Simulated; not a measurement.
**Calculated gradients around a point defect for Li2O with nitrogen replacing O**

Defect: nitrogen replacing O, cell charge -1, 24 atoms; a supercell of Li2O (antifluorite type, Fm-3m) built from a computed structure from the Materials Project (it need not be an observed phase), with the ions relaxed around the defect (PBE).

Space group Fm-3m (No. 225); a = 9.3074 Å.

```csv
site,Wyckoff,site symmetry,x,y,z
Li1,32f,.3m,0.3735,0.3735,0.3735
Li4,32f,.3m,0.8781,0.6219,0.6219
N,4a,m-3m,0.0000,0.0000,0.0000
O18,24d,m.mm,0.2500,0.2500,0.0000
O24,4b,m-3m,0.5000,0.5000,0.5000
```

One atom of each set is listed; the run and its k-mesh use a cell of 24 atoms with edges of 6.58, 6.58, 6.58 Å.

Level of theory: DFT, PBE, plane waves and PAW, scalar-relativistic, 420 eV cutoff, Γ-centred 4×4×4 k-points, Fermi–Dirac smearing 0.01 eV, cell charge -1.

Conventions: |V_zz| ≥ |V_yy| ≥ |V_xx|, η = (V_xx − V_yy)/V_zz, C_Q = eQV_zz/h.

Moments used: Q(14N) = 20.44 mb; Q(7Li) = -40.10 mb; Q(17O) = -25.58 mb.

(1) List the sites by distance from the defect with their parameters.

Answers

(1) The run is not spin-polarised.

```csv
site,atoms alike,distance (Å),to the next image (Å),V_zz (10²¹ V/m²),η,C_Q (MHz)
N,1,0.00,6.58,0.00,–,0
Li4,8,1.96,5.10,-0.21,0.00,0.202
O18,6,3.29,3.29,-0.90,0.29,0.559
Li1,8,3.85,3.85,0.038,0.00,-0.037
O24,1,4.65,4.65,0.00,–,0
```

In the pure host every site is cubic and has no gradient, so all of these come from the defect and its images; values under about 0.05 can also be noise of the relaxation.

The impurity has 8 Li at 1.96 Å.

The defect repeats with the cell of 24 atoms, so it feels its images. O18, Li1 and O24 lie about as near to a second image as to the first, so V_zz and η there (zeros too) aren't those beside a lone defect. The relaxation keeps the site symmetry m-3m of the start, so the impurity can't leave its site; a start off the site could end lower. A uniform background compensates the cell's charge. With these PAW files V_zz is typically within 2 to 3 % of all-electron values, but misses above 10 % occur on Li. The cell keeps the host's lattice, and with the defect in it the PBE pressure is -7 GPa (in a charged cell this depends on the convention for the mean potential).

Run time: a run of the calculation behind this (24 atoms in its input) took 29 s (wall time) on one thread of Arm Neoverse V1. Command: `dft run input.yaml --threads 1 --pin off --max-ram 2560MiB --backend cpu --events-out ev --progress --plain --runs-dir out`. The machine was shared, and the program was a development build.
